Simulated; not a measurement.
# Te2Pd (Merenskyite) (P-3m1): further runs

One crystal, Te2Pd (Merenskyite), is run at these levels: PBEsol; tasks: single point, equation of state.

All numbers are computed with an electronic-structure code; they aren't measurements. Logs are shortened: lines on timing, memory, paths and dates and some standing lists are left out, and cuts for length are marked.

## 1. The structure

It takes space group P-3m1 (No. 164, trigonal). The conventional cell has a = 4.037 Å, b = 4.037 Å, c = 5.126 Å, α = 90.00°, β = 90.00°, γ = 120.00°. Te (site symmetry 3m) has 3 Pd at 2.66 Å as nearest neighbours. Pd (site symmetry -3m) is surrounded by 6 Te at 2.66 Å.

## 2. Single point, PBEsol, 22.66 Å³/atom (volume scaled by 0.94)

The input, input.yaml:

```yaml
crystal:
  lattice:
    - [3.9540993278, 0.0, 0.0]
    - [-1.9770496639, 3.424350467, 0.0]
    - [0.0, 0.0, 5.0215543105]
  atoms:
    - { symbol: Te, position: [0.6666666667, 0.3333333333, 0.75] }
    - { symbol: Te, position: [0.3333333333, 0.6666666667, 0.25] }
    - { symbol: Pd, position: [0.0, 0.0, 0.0] }
kpoints:
  mp_grid: { grid: [8, 8, 5] }
scf:
  occupations: { method: fermi_dirac, width: 0.05 }
hamiltonian:
  xc: pbesol
  pseudopotentials: { kind: all_electron, lapw: { basis_error: 0.002 } }
output:
  forces: true
  stress: true
  eigenvalues: true
```

Potentials or basis: all-electron LAPW, scalar-relativistic.

The run is started by

```sh
> dft run input.yaml --threads 2 --pin off --max-ram 6144MiB --backend cpu --events-out ev --progress --plain --runs-dir out
```

Log:

```text
Warning: RAYON_NUM_THREADS=2 ignored (pool sized by the plan → 2); use --threads N
LAPW: plane waves up to 8.556 Å⁻¹, error target 2.0e-3 eV per atom; small_component_spin mean_spin; Pd in spheres of 1.305 Å, 28 of its electrons in bands, Dirac shells []; Te in spheres of 1.301 Å, 24 of its electrons in bands, Dirac shells [] (how accurate: hamiltonian.pseudopotentials.lapw.basis_error, Limitations)
Engine: dft, aarch64-unknown-linux-gnu
Pseudopotentials: kind: all_electron
Pseudopotential: Te, LAPW, valence charge 24, lapw/all_electron/scalar/gaussian/Te, Koelling and Harmon's equation, gaussian nucleus
Pseudopotential: Pd, LAPW, valence charge 28, lapw/all_electron/scalar/gaussian/Pd, Koelling and Harmon's equation, gaussian nucleus
Functional definition: PBEsol
  exchange = pbesol_x
  correlation = pbesol_c
Crystal: 3 atoms, lattice volume = 67.993 Å³
Basis set: ecut = 278.9077132312483 eV, 745 PW (Γ), exchange–correlation at level 2
Bands: 46, of which v1, the nominal top of the filled ones, is band 38 counted from 1 (37 counted from 0)
Symmetry: 12 space group operations
Space group: P-3m1 (ITA 164), of the structure as read, at distance tolerance 4.1e-5 Å
k-points: 40 of 320
Non-local potential: Te, projectors of the file, none
Non-local potential: Pd, projectors of the file, none
Initial density: superposition of atomic densities (chi_scale 0.1, normalization cell, long waves kept (reshape's long-wave potential 0.00 eV rms))
Initial wavefunctions: plane waves of lowest kinetic energy (no species holds an atomic orbital)
Functional: x = pbesol(κ = 0.804, μ = 0.12345679012345678), c = pbesol(β = 0.046)
iter 1 solved again at ethr=9.36e-3 eV; its pass at ethr=1.00e-1 eV (dr2=7.12e0 eV) is discarded
SCF iter   1: F=—  HF=-506856.296460 eV  |F-HF|=—  |Δ(HF+E_count)|=         —  Δρ=7.35e-2  dr2=7.12e0  ethr=9.36e-3  ⟨swp⟩=2.0  Hψ=11861  notcnv=0
preconditioner: auto → LDOS  [insulator: Δε(μ)=0.151 eV  Ē_g=10.603 eV  σ=0.050 eV  W_gap=0.55  n_scr=22 (ndim 8)  ℏωp=21.1 eV  f_vac=0.039  D(μ)=0.67/eV (n_scr^D=2)  ε∞_Penn≈5.0  β→1.0]
SCF iter   2: F=—  HF=-506856.897700 eV  |F-HF|=—  |Δ(HF+E_count)|=   6.01e-1  Δρ=4.95e-2  dr2=3.35e0  ethr=9.36e-3  ⟨swp⟩=3.0  Hψ=5368  notcnv=0
iter 3 solved again at ethr=2.04e-4 eV; its pass at ethr=4.40e-3 eV (dr2=1.55e-1 eV) is discarded
SCF iter   3: F=—  HF=-506853.330904 eV  |F-HF|=—  |Δ(HF+E_count)|=    3.57e0  Δρ=9.78e-3  dr2=1.55e-1  ethr=2.04e-4  ⟨swp⟩=2.0  Hψ=8931  notcnv=0
SCF iter   4: F=—  HF=-506853.284873 eV  |F-HF|=—  |Δ(HF+E_count)|=         —  Δρ=4.47e-3  dr2=3.06e-2  ethr=2.04e-4  ⟨swp⟩=2.0  Hψ=5420  notcnv=0
the basis was enlarged: its passes take 229.7 KiB over the memory plan, 2 of 2 planned eigensolver slots
SCF iter   5: F=—  HF=-506853.277636 eV  |F-HF|=—  |Δ(HF+E_count)|=   7.24e-3  Δρ=1.80e-3  dr2=4.57e-3  ethr=4.02e-5  ⟨swp⟩=2.0  Hψ=5329  notcnv=0
SCF iter   6: F=—  HF=-506853.276224 eV  |F-HF|=—  |Δ(HF+E_count)|=   1.41e-3  Δρ=8.62e-4  dr2=1.16e-3  ethr=6.01e-6  ⟨swp⟩=2.0  Hψ=5132  notcnv=0
SCF iter   7: F=—  HF=-506853.275854 eV  |F-HF|=—  |Δ(HF+E_count)|=   3.70e-4  Δρ=2.10e-4  dr2=6.36e-5  ethr=1.52e-6  ⟨swp⟩=2.0  Hψ=5131  notcnv=0
SCF iter   8: F=—  HF=-506853.275829 eV  |F-HF|=—  |Δ(HF+E_count)|=   2.50e-5  Δρ=2.15e-5  dr2=1.13e-6  ethr=8.37e-8  ⟨swp⟩=2.0  Hψ=5131  notcnv=0
SCF iter   9: F=—  HF=-506853.275829 eV  |F-HF|=—  |Δ(HF+E_count)|=   2.43e-7  Δρ=1.25e-5  dr2=1.86e-7  ethr=1.48e-9  ⟨swp⟩=2.1  Hψ=5134  notcnv=0
SCF iter  10: F=-506853.275829 eV  HF=-506853.275829 eV  |F-HF|=1.40e-9  |Δ(HF+E_count)|=   4.82e-8  Δρ=2.38e-6  dr2=4.42e-9  ethr=2.45e-10  ⟨swp⟩=2.0  Hψ=5131  notcnv=0
SCF 1 converged in 10 iterations: F = -506853.275829 eV  dr2 = 4.42e-9
SCF converged after 10 iterations
Free energy (F): -506853.275829 eV
Harris-Foulkes:  -506853.275829 eV  (|F-HF|=1.40e-9)
Internal energy: -506853.260619 eV  (E = F + TS)
E sigma→0 (E₀):  -506853.268224 eV
Entropy (-TS):   -0.015210 eV (-5.070 meV/atom)
Fermi energy:    16.647391 eV
--- Per-component energies (eV) ---
  E_band       = -5302.222172
  E_kinetic    = 533543.232546
  E_xc         = -13283.001109
  E_electrostatic = -1027113.492057  (all electrons and nuclei)
  E_smearing   = -0.015210  (= −TS)
  E_closure    = 0.000000  (closes the sum)
  E_atoms      = -506840.913817  (free atoms, spherical and without spin; not in F)
  Σ components = -506853.275829   (vs F -506853.275829, Δ=0.00e0)
  Basis errors (estimates in eV, not in F): energy 8.6e-4 per atom: plane waves 7.4e-4 (4.2e-4 summed), levels above the bands 4.5e-69, relativity 3.4e-8, radial functions 1.1e-4, core shells 2.9e-7; eigenvalues (radial functions only) 2.4e-6; not estimated: angular momenta, meshes, grids; target (lapw.basis_error) 2.0e-3; muffin-tin radii Pd 1.305 Å, Te 1.301 Å
--- Forces (eV/Å), atoms counted from 1 ---
  atom   1  Te    -0.00000000     0.00000000    -1.38200923
  atom   2  Te     0.00000000    -0.00000000     1.38200923
  atom   3  Pd     0.00000000     0.00000000     0.00000000
  max |Σ_I F_I| component: 2.31e-18 eV/Å
--- Stress (GPa, compression-positive) ---
       10.910147      -0.000000       0.000000
        0.000000      10.910147      -0.000000
        0.000000      -0.000000       7.921386
  P = ⅓ Tr σ = 9.9139 GPa (99.139 kbar)
--- Band table (eV; the first three rows and the last of 40) ---
  k-point 0: bands = ["-309.3236", "-309.3236", "-309.2728", "-309.2728", "-309.2595", "-143.2392", "-143.2392", "-93.3627", "-93.3623", "-93.3373", "-93.3373", "-93.3371", "-93.3371", "-68.9789", "-34.7996", "-34.7996", "-34.6681", "-20.8222", "-20.8222", "-20.8103", "-20.8034", "-20.7904", "-20.7904", "-20.7858", "-20.7858", "-20.7805", "-20.7805", "2.3421", "6.1925", "9.8400", "10.6750", "10.6750", "12.5818", "12.5818", "14.0058", "16.4096", "16.4096", "17.5237", "17.5237", "18.4722", "19.4683", "22.1869", "22.8975", "22.8975", "26.2033", "26.4274"]
  k-point 1: bands = ["-309.3236", "-309.3236", "-309.2728", "-309.2728", "-309.2595", "-143.2392", "-143.2392", "-93.3627", "-93.3623", "-93.3373", "-93.3373", "-93.3371", "-93.3371", "-68.9789", "-34.7996", "-34.7996", "-34.6681", "-20.8198", "-20.8198", "-20.8096", "-20.8040", "-20.7952", "-20.7952", "-20.7861", "-20.7861", "-20.7779", "-20.7779", "2.5415", "5.5059", "10.6461", "10.7055", "10.7055", "12.5693", "12.5693", "14.0903", "16.1062", "16.1062", "17.6868", "17.9478", "17.9478", "19.7373", "22.5474", "22.5474", "22.6147", "25.3134", "25.3134"]
  k-point 2: bands = ["-309.3236", "-309.3236", "-309.2728", "-309.2728", "-309.2595", "-143.2392", "-143.2392", "-93.3626", "-93.3624", "-93.3372", "-93.3372", "-93.3372", "-93.3372", "-68.9789", "-34.7996", "-34.7996", "-34.6681", "-20.8132", "-20.8132", "-20.8078", "-20.8056", "-20.8041", "-20.8041", "-20.7862", "-20.7862", "-20.7754", "-20.7754", "3.0668", "4.4291", "10.7560", "10.7560", "11.8244", "12.5511", "12.5511", "14.4460", "15.7691", "15.7691", "16.2033", "18.5469", "18.5469", "20.7401", "22.0234", "22.0234", "22.9440", "24.2747", "24.3449"]
  k-point 39: bands = ["-309.3236", "-309.3236", "-309.2728", "-309.2728", "-309.2595", "-143.2392", "-143.2392", "-93.3625", "-93.3625", "-93.3373", "-93.3372", "-93.3372", "-93.3372", "-68.9788", "-34.8027", "-34.8018", "-34.6678", "-20.8155", "-20.8150", "-20.8131", "-20.8014", "-20.7964", "-20.7962", "-20.7833", "-20.7813", "-20.7811", "-20.7767", "4.7539", "4.8875", "10.0824", "10.4020", "11.4119", "12.0871", "12.4820", "12.7768", "12.9814", "13.6636", "14.0005", "18.5464", "19.1415", "23.0255", "23.1980", "24.3559", "24.7050", "25.2645", "25.8162"]
```

Run time: 19 s. Hardware: 2 threads of Arm Neoverse V2, shared host; peak memory 0.48 GiB.

Results:

```yaml
Free_energy: -506853.2758 eV
Pressure: 9.9 GPa
Largest_force: 1.382 eV/Å
Band_gap_on_the_k_mesh: none (metal or under the smearing width)
```

Caveat: the cell's inner coordinates are idealised or old, which leaves forces on the atoms.

## 3. Single point, PBEsol, 23.15 Å³/atom (volume scaled by 0.96)

Changes to input.yaml since step 2:

```diff
@@ -2,5 +2,5 @@
   lattice:
-    - [3.9540993278, 0.0, 0.0]
-    - [-1.9770496639, 3.424350467, 0.0]
-    - [0.0, 0.0, 5.0215543105]
+    - [3.9819460152, 0.0, 0.0]
+    - [-1.9909730076, 3.4484664057, 0.0]
+    - [0.0, 0.0, 5.0569185342]
   atoms:
```

Potentials or basis: all-electron LAPW, scalar-relativistic.

The run is started by

```sh
> dft run input.yaml --threads 2 --pin off --max-ram 6144MiB --backend cpu --events-out ev --progress --plain --runs-dir out
```

It took 19 s on 2 threads of Arm Neoverse V2, shared host; peak memory 0.47 GiB.

The run converged. Its results:

| Quantity | Value |
| --- | --- |
| Free energy | -506853.3525 eV |
| Pressure | 7.1 GPa |
| Largest force | 1.137 eV/Å |
| Band gap on the k mesh | none (metal or under the smearing width) |

Caveat: the cell's inner coordinates are idealised or old, which leaves forces on the atoms.

## 4. Single point, PBEsol, 23.63 Å³/atom (volume scaled by 0.98)

Changes to input.yaml since step 3:

```diff
@@ -2,5 +2,5 @@
   lattice:
-    - [3.9819460152, 0.0, 0.0]
-    - [-1.9909730076, 3.4484664057, 0.0]
-    - [0.0, 0.0, 5.0569185342]
+    - [4.0094085797, 0.0, 0.0]
+    - [-2.0047042898, 3.4722496842, 0.0]
+    - [0.0, 0.0, 5.0917949365]
   atoms:
```

The run is started by

```sh
> dft run input.yaml --threads 2 --pin off --max-ram 6144MiB --backend cpu --events-out ev --progress --plain --runs-dir out
```

It took 20 s on 2 threads of Arm Neoverse V2, shared host; peak memory 0.47 GiB.

It converged, with:

| Item | Value |
| --- | --- |
| Free energy | -506853.4055 eV |
| Pressure | 4.7 GPa |
| Largest force | 0.914 eV/Å |
| Band gap on the k mesh | none (metal or under the smearing width) |

Caveat: the cell's inner coordinates are idealised or old, which leaves forces on the atoms.

## 5. Single point, PBEsol, 24.11 Å³/atom

Changes to input.yaml since step 4:

```diff
@@ -2,5 +2,5 @@
   lattice:
-    - [4.0094085797, 0.0, 0.0]
-    - [-2.0047042898, 3.4722496842, 0.0]
-    - [0.0, 0.0, 5.0917949365]
+    - [4.0365, 0.0, 0.0]
+    - [-2.01825, 3.4957115424, 0.0]
+    - [0.0, 0.0, 5.1262]
   atoms:
```

The run is started by

```sh
> dft run input.yaml --threads 2 --pin off --max-ram 6144MiB --backend cpu --events-out ev --progress --plain --runs-dir out
```

It took 19 s on 2 threads of Arm Neoverse V2, shared host; peak memory 0.45 GiB.

It converged, with:

```yaml
Free_energy: -506853.4375 eV
Pressure: 2.5 GPa
Largest_force: 0.709 eV/Å
Band_gap_on_the_k_mesh: none (metal or under the smearing width)
```

Caveat: the cell's inner coordinates are idealised or old, which leaves forces on the atoms.

## 6. Single point, PBEsol, 24.59 Å³/atom (volume scaled by 1.02)

Changes to input.yaml since step 5:

```diff
@@ -2,5 +2,5 @@
   lattice:
-    - [4.0365, 0.0, 0.0]
-    - [-2.01825, 3.4957115424, 0.0]
-    - [0.0, 0.0, 5.1262]
+    - [4.0632325671, 0.0, 0.0]
+    - [-2.0316162836, 3.5188626247, 0.0]
+    - [0.0, 0.0, 5.1601493337]
   atoms:
```

Potentials or basis: all-electron LAPW, scalar-relativistic.

The run is started by

```sh
> dft run input.yaml --threads 2 --pin off --max-ram 6144MiB --backend cpu --events-out ev --progress --plain --runs-dir out
```

It took 17 s on 2 threads of Arm Neoverse V2, shared host; peak memory 0.45 GiB.

The run converged. Its results:

```
Free energy            : -506853.4507 eV
Pressure               : 0.5 GPa
Largest force          : 0.523 eV/Å
Band gap on the k mesh : none (metal or under the smearing width)
```

Caveat: the cell's inner coordinates are idealised or old, which leaves forces on the atoms.

## 7. Single point, PBEsol, 25.08 Å³/atom (volume scaled by 1.04)

Changes to input.yaml since step 6:

```diff
@@ -2,5 +2,5 @@
   lattice:
-    - [4.0632325671, 0.0, 0.0]
-    - [-2.0316162836, 3.5188626247, 0.0]
-    - [0.0, 0.0, 5.1601493337]
+    - [4.0896179335, 0.0, 0.0]
+    - [-2.0448089668, 3.5417130222, 0.0]
+    - [0.0, 0.0, 5.1936577359]
   atoms:
```

The run is started by

```sh
> dft run input.yaml --threads 2 --pin off --max-ram 6144MiB --backend cpu --events-out ev --progress --plain --runs-dir out
```

Run time: 18 s. Hardware: 2 threads of Arm Neoverse V2, shared host; peak memory 0.46 GiB.

Results (log left out):

| Quantity | Value |
| --- | --- |
| Free energy | -506853.4471 eV |
| Pressure | -1.2 GPa |
| Largest force | 0.352 eV/Å |
| Band gap on the k mesh | none (metal or under the smearing width) |

Caveat: the cell's inner coordinates are idealised or old, which leaves forces on the atoms.

## 8. Single point, PBEsol, 25.56 Å³/atom (volume scaled by 1.06)

Changes to input.yaml since step 7:

```diff
@@ -2,5 +2,5 @@
   lattice:
-    - [4.0896179335, 0.0, 0.0]
-    - [-2.0448089668, 3.5417130222, 0.0]
-    - [0.0, 0.0, 5.1936577359]
+    - [4.1156671577, 0.0, 0.0]
+    - [-2.0578335789, 3.5642723121, 0.0]
+    - [0.0, 0.0, 5.2267392503]
   atoms:
```

The run is started by

```sh
> dft run input.yaml --threads 2 --pin off --max-ram 6144MiB --backend cpu --events-out ev --progress --plain --runs-dir out
```

It took 18 s on 2 threads of Arm Neoverse V2, shared host; peak memory 0.46 GiB.

Results (log left out):

```yaml
Free_energy: -506853.4286 eV
Pressure: -2.8 GPa
Largest_force: 0.196 eV/Å
Band_gap_on_the_k_mesh: none (metal or under the smearing width)
```

Caveat: the cell's inner coordinates are idealised or old, which leaves forces on the atoms.

## 9. Equation of state, PBEsol

Potentials or basis: all-electron LAPW, scalar-relativistic.

This step only gathers the single runs of the series.

Results:

```
Equilibrium volume                        : 24.72 Å³/atom
Bulk modulus at fixed shape and positions : 92 GPa
Pressure derivative of the bulk modulus   : 4.9
```

Energy against volume, from the lowest point:
| volume (Å³/atom) | energy (meV/atom) |
| --- | --- |
| 22.664 | 58.28 |
| 23.147 | 32.72 |
| 23.629 | 15.05 |
| 24.111 | 4.38 |
| 24.593 | 0.00 |
| 25.075 | 1.18 |
| 25.558 | 7.35 |

Caveat: the cell was scaled at fixed shape and fractional positions, which overstates the stiffness of a crystal with free parameters, most of all of layers and chains; the cell's inner coordinates are idealised or old, which leaves forces on the atoms. Spin-orbit coupling is left out, which matters for the levels of Te.
